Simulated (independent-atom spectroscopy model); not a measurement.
**Rb₂NaGaF₆: microprobe k-ratios**

Material: Rb₂NaGaF₆, density 3.987 g/cm³ (from a DFT-relaxed cell). Simulated microprobe data: single-scattering Monte Carlo (8000 tracks, Dirac elastic cross sections, Joy-Luo stopping), k-ratios against notional pure-element standards, absorption on the way out, no fluorescence or Coster-Kronig feeding. H to Be give no line. Absorption of lines under 1 keV comes from tables that are poor there, so their k-ratios are uncertain by tens of per cent; lines near an edge of the matrix are ill-defined too.

Beam 5 keV at normal incidence, take-off angle 40°.

| line | mass share (%) | k-ratio | k / mass fraction | escaping fraction | mean depth (nm) |
| --- | --- | --- | --- | --- | --- |
| Rb Lα | 45.3 | 0.375 | 0.83 | 0.94 | 62 |
| Na Kα | 6.1 | 0.0640 | 1.05 | 0.87 | 70 |
| Ga Lα | 18.5 | 0.156 | 0.85 | 0.88 | 70 |
| F Kα | 30.2 | 0.311 | 1.03 | 0.82 | 75 |

Run: 0.21 s of CPU time on 1 thread of Intel(R) Xeon(R) Processor @ 2.60GHz (shared host), peak memory 0.87 GiB. The time includes the standards where they had not yet been cached.
